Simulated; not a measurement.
## K: rigid cleavage

These are results of an electronic-structure code, DFT PBE, scalar-relativistic, plane waves, PAW, not measurements. Cutoff 420 eV, Γ-centred 13×9×5 k-points, Gaussian smearing of 0.15 eV. No spin polarisation. Energies are free energies at this smearing, counted from the undisturbed cell; pressure is positive in compression.

Zero of the scan (relaxed at this level; this form isn't the usual structure):

```yaml
crystal:
  lattice:
    - [0.22767, -4.64716, -0.65432]
    - [0.99585, 1.00395, -6.53866]
    - [13.97463, -0.67753, 1.91201]
  atoms:
    - { symbol: K, position: [0.24992, 0.24989, 0.75000] }
    - { symbol: K, position: [0.24992, 0.24989, 0.08333] }
    - { symbol: K, position: [0.24992, 0.24989, 0.41666] }
    - { symbol: K, position: [0.75008, 0.75011, 0.91674] }
    - { symbol: K, position: [0.75008, 0.75011, 0.25007] }
    - { symbol: K, position: [0.75008, 0.75011, 0.58340] }
```

The cut lies on the cell's a–b face, a (0 -1 0) plane (indices in the standard cell, whose axes needn't be the Cartesian ones shown) of area 31.43 Å², between layers 2.35 Å apart. Vector c is lengthened by d along the normal with the atoms' Cartesian places fixed: one unrelaxed cut a cell. The cell is metallic on the mesh throughout.

```csv
d (Å),energy (J/m²),traction dE/dd (GPa)
0.00,0.00,0.0
0.50,?,?
1.00,0.05,0.8
2.00,0.13,0.7
3.00,0.19,0.5
```

Task: Give the withheld values.

Result: energy (J/m²) at d (Å) = 0.50: 0.02; traction dE/dd (GPa) at d (Å) = 0.50: 0.5.

Cost: 5 runs of about 21 core-minutes in all, on Arm Neoverse V1 (shared hosts).